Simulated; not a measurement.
Hf: pressure against volume scale

All results are calculated. Periodic Kohn-Sham DFT of a crystal at fixed atoms, scaled to volume_scale times the given cell; pressure positive in compression, energy less spherical unpolarised free atoms, largest_vzz the field gradient of largest size among the nuclei.

The cell before it is scaled or strained (space group Im-3m, No. 229):
```
Hf
1.0
     -1.8050     1.8050     1.8050
      1.8050    -1.8050     1.8050
      1.8050     1.8050    -1.8050
Hf
1
Direct
  0.00000 0.00000 0.00000
```

Settings of every row: method frozen-core PAW; functional PBE; relativity scalar; k mesh 14x14x14; filling fermi-dirac; smearing width 0.05 eV; wave cutoff 420 eV; paw set soft_2.

Atom start moment: 0 on all atoms.

Limits: no spin-orbit coupling on heavy atoms.

```
row  volume scale  V (Å³/atom)  pressure (GPa)
  1          0.94       22.112           0.775
  2        0.9405       22.123           0.721
  3          0.96       22.582           -1.28
  4          0.98       23.052          -3.162
  5          0.99       23.288          -4.046
  6             1       23.523          -4.893
  7          1.01       23.758          -5.707
  8          1.02       23.993               ?
  9          1.04       24.464          -7.953
 10          1.06       24.934          -9.291
```

Question: what pressure should row 8 give?

Worked fit of pressure. Take u = (V_r/V)^(2/3) − 1 with V_r = 23.288 Å³ an atom, which is twice the finite (Eulerian) strain; such expansions in the strain, on which the Birch-Murnaghan equation of state is built, carry the rest volume and the bulk modulus. The shown rows have u = 0.03515, 0.03481, 0.02074, 0.00681, 0, -0.00667, -0.01323, -0.03231, -0.04451. Least squares give pressure = −4.0481 + 128.607 × u + 242.43 × u² GPa; a straight line predicts inner rows, each left out in turn, worse (root mean square 0.16 against 0.0028 GPa). The rows lie off it by 0.003, -0.001, -0.003, -0.001, 0.002, 0.002, 0.000, -0.003, 0.001. The pressure vanishes at u = 0.0298, or V = 22.28 Å³ an atom, and there the bulk modulus at fixed shape and fractions is B = −V dP/dV = (2/3)(1 + u) dP/du = 98.2 GPa. The withheld row has u = -0.01969, so the fit gives −4.0481 + 128.607 × (-0.01969) + 242.43 × (-0.01969)² = -6.486 GPa.

The calculation gave -6.488 GPa. The fit lies 0.002 GPa (0.02 % of the column's range) above it; its largest miss of a shown row is 0.003 GPa.

Time and hardware: 10 timed runs behind this took 2 to 6.2 s of wall time each (median 2.1 s), on one thread of Intel Xeon 6975P-C (Granite Rapids). Launch command: `dft run input.yaml --threads 1 --pin off --max-ram 3072MiB --backend cpu --events-out ev --progress --plain --runs-dir out`. The hosts were shared, and the program was a development build.
